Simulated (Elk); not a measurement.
**PrPd3: Kohn–Sham core eigenvalues**

```
CELL_PARAMETERS angstrom
4.13830 0.00000 0.00000
0.00000 4.13830 0.00000
0.00000 0.00000 4.13830
ATOMIC_POSITIONS crystal
Pr 0.00000 0.00000 0.00000
Pd 0.00000 0.50000 0.50000
Pd 0.50000 0.00000 0.50000
Pd 0.50000 0.50000 0.00000
```

Atom numbers follow the list: Pr1, Pd2, Pd3, Pd4.

The conventional cell has a = 4.138 Å, b = 4.138 Å, c = 4.138 Å, α = 90.00°, β = 90.00°, γ = 90.00°. Pr (atom 1) has 12 Pd at 2.93 Å as nearest neighbours. Pd (atom 2) is surrounded by 4 Pr at 2.93 Å and 8 Pd at 2.93 Å.

The geometry is COD entry 1523654, unchecked; take it as a test cell.

Semilocal functionals without a Hubbard term describe localised f shells poorly; where the shell is localised, the real material differs.

Runs of this kind can end on a higher state of the open shell or of the magnetic order, so this needn't be the ground state of the method.

Level of theory: DFT, PBE, all-electron APW+lo, Dirac cores, scalar-relativistic bands (Elk 11.2.3 with local patches).

Settings: a Γ-centred 8×8×8 k mesh, Fermi–Dirac smearing of 0.0272 eV, R·Kmax = 8 on the mean sphere radius, lmax = 10, spin-polarised from start moments Pr1 up, ending with a cell moment of 1.81 μB; no run of a second program bears this one out, and levels, gaps and moments can depend on Elk's basis and start.

Levels are Kohn–Sham eigenvalues in eV below the Fermi level. Cores are solved by the Dirac equation on point nuclei, without Breit or QED terms; the bands are scalar-relativistic. These are initial-state values: measured binding energies are usually larger (except deep s levels of the heaviest atoms), while splittings and shifts carry over better.

Pr1 (sphere radius 2.64 bohr, 56.61 e inside): 1s 41778.9, 2s 6717.9, 2p1/2 6348.6, 2p3/2 5866.3, 3s 1449.78, 3p1/2 1292.82, 3p3/2 1197.30, 3d3/2 923.57, 3d5/2 902.99, 4s 287.89, 4p1/2 229.08, 4p3/2 208.40, 4d3/2 111.80, 4d5/2 108.14
Pd2 (sphere radius 2.45 bohr, 44.74 e inside): 1s 24152.4, 2s 3525.0, 2p1/2 3269.5, 2p3/2 3110.1, 3s 634.97, 3p1/2 534.16, 3p3/2 506.37, 3d3/2 327.94, 3d5/2 322.40

(1) What are the spin–orbit splittings of the core shells of Pd2?

Answers

(1) 2p 159.4 eV, 3p 27.8 eV, 3d 5.5 eV.

Cost: the Elk run behind this (4 atoms in its input) took 10 min of wall time on one thread of Arm Neoverse V1. The command was `OMP_NUM_THREADS=1 elk`. The host was shared with other jobs, which can slow a run.
